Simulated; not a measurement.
TlF

Computed with an electronic-structure code (plane waves, PAW, 500 eV cutoff): r²SCAN, scalar-relativistic, no spin polarisation, 8×8×8 k-mesh, Gaussian smearing of 0.05 eV. The datasets are the program's generated set soft_2.

```
Tl F
1.0
     0.00000    2.78448    2.78802
     2.77703    0.00000    2.78802
     2.77703    2.78448    0.00000
Tl F
1 1
Direct
  0.00000 0.00000 0.00000
  0.50000 0.50000 0.50000
```

The chain of runs began from a cell as deposited in COD, expanded in volume. The relaxation changed the space group from Fmmm to I4/mmm (read at 0.02 Å), so the results may not describe the measured structure. At a tolerance of 0.15 Å the relaxed cell reads as Fm-3m. The database's entry of this formula in the relaxed cell's space group, I4/mmm, not the entry of the start, has axes of 3.804 × 3.804 × 6.120 Å and 22.14 Å³/atom (1970), the relaxed one 3.940 × 3.940 × 5.554 Å and 21.56.

Elastic constants come from the stress of slightly strained cells with relaxed atoms, in GPa, Voigt order xx, yy, zz, yz, xz, xy in the Cartesian frame of the vectors above.

```
69.82 24.62 24.47  0.00  0.00  0.00
24.62 67.86 24.14  0.00  0.00  0.00
24.47 24.14 66.91  0.00  0.00  0.00
 0.00  0.00  0.00  5.58  0.00  0.00
 0.00  0.00  0.00  0.00  5.62  0.00
 0.00  0.00  0.00  0.00  0.00  5.63
```

Q: Work out the Voigt, Reuss and Hill moduli.

A: Voigt: K = (C11 + C22 + C33 + 2(C12 + C13 + C23))/9 = 39 GPa, G = (C11 + C22 + C33 − C12 − C13 − C23 + 3(C44 + C55 + C66))/15 = 12.1 GPa. Reuss, from the compliances S = C⁻¹: K = 39 GPa, G = 8.0 GPa. Hill means: K = 39 GPa, G = 10.1 GPa.

Q: And Young's modulus, Poisson's ratio, Pugh's ratio and the anisotropy?

A: E = 9KG/(3K + G) = 28 GPa, ν = (3K − 2G)/(6K + 2G) = 0.38, K/G = 3.88 (over the 1.75 that Pugh's rule, made for metals, takes as the line between brittle and ductile), universal anisotropy index 5G_V/G_R + K_V/K_R − 6 = 2.6. The eigenvalues of C are 5.6, 5.6, 5.6, 43, 44, 117 GPa, all positive.

Q: What sound velocities and Debye temperature follow for a polycrystal?

A: With a density of 8.603 g/cm³ (mean mass 111.7 u, 21.56 Å³/atom), K = 39.0 and G = 10.06 GPa from the unrounded constants, v_l = √((K + 4G/3)/ρ) = 2470 m/s and v_t = √(G/ρ) = 1080 m/s. The mean [(1/v_l³ + 2/v_t³)/3]^(−1/3) is 1220 m/s, and θ_D = (ħ/k_B)(6π²/V)^(1/3) v_m ≈ 131 K, with V the volume an atom. This is the low-temperature, elastic estimate.

The equation of state, an independent route, gives B0 = 39 GPa; its match is the Reuss value, 39 GPa, which holds for uniform pressure.

Run time: 16 s on 4 threads of AMD EPYC 9R45 96-Core Processor (Zen 5), with other jobs on the host, peak memory 0.62 GiB.

These numbers lack spin–orbit coupling.
